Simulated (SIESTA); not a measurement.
CuF2:

```
Cu F
1.0
    -1.86640    1.86640    5.96693
     1.86640   -1.86640    5.96693
     1.86640    1.86640   -5.96693
Cu F
1 2
Direct
  0.00000 0.00000 0.00000
  0.00000 0.50000 0.50000
  0.50000 0.00000 0.50000
```

The cell comes from a database or a generator and needn't be the stable form of this composition.

| Item | Value |
| --- | --- |
| Program | SIESTA 5.4.2 |
| Task | single point |
| Functional | PBEsol |
| Potentials or basis | PseudoDojo 0.4 standard (PBEsol files) |
| Basis | DZP (energy shift 0.003 Ry; two zetas on semicore shells) |
| Grid cutoff | 800 Ry |
| Energy shift | 0.003 Ry |
| k mesh | 10 × 10 × 10 |
| Occupations | fermi-dirac, width 0.05 eV |
| Spin | no spin polarisation |

On this cell: pressure -0.5 GPa; largest force under 0.003 eV/Å; band gap on the k mesh none (metal or under the smearing width).

The same run follows on a disturbed copy (atoms moved at random, drawn with an rms of 0.05 Å):

```
Cu F
1.0
    -1.86640    1.86640    5.96693
     1.86640   -1.86640    5.96693
     1.86640    1.86640   -5.96693
Cu F
1 2
Direct
  0.00268 0.98739 0.99754
  0.00630 0.50258 0.51289
  0.49608 0.99129 0.48523
```

Problem. What changes?

Solution. The energy (extrapolated to zero smearing) moves by +14.7 meV/atom; pressure -0.1 GPa; largest force 1.173 eV/Å; band gap on the k mesh none (metal or under the smearing width).

Forces on the atoms (eV/Å):
```
Cu   0.898 -0.753  0.048
F   -1.006 -0.098 -0.038
F    0.108  0.851 -0.010
```

Stress tensor (GPa, compression positive):
```
-0.14  0.04 -0.05
 0.04 -0.32  0.07
-0.05  0.07  0.04
```

Caveats: short orbitals over semicore shells can move pressures by several GPa; the basis of atomic orbitals isn't converged, which shifts pressures, moduli and gaps; an odd number of electrons without spin polarisation forces a metal; a magnetic or distorted state may lie lower; the run has no spin polarisation; semilocal functionals often make such compounds metallic where correlation or magnetic order opens a gap, which also shifts bond lengths.

Of two timed runs behind this (PBEsol single point; inputs of 3 atoms), the shorter took 33 s of wall time and the longer 35 s, on one thread of Arm Neoverse V1. Launch command: `siesta CuF2.fdf > CuF2.out 2>&1`. The hosts were shared with other jobs.
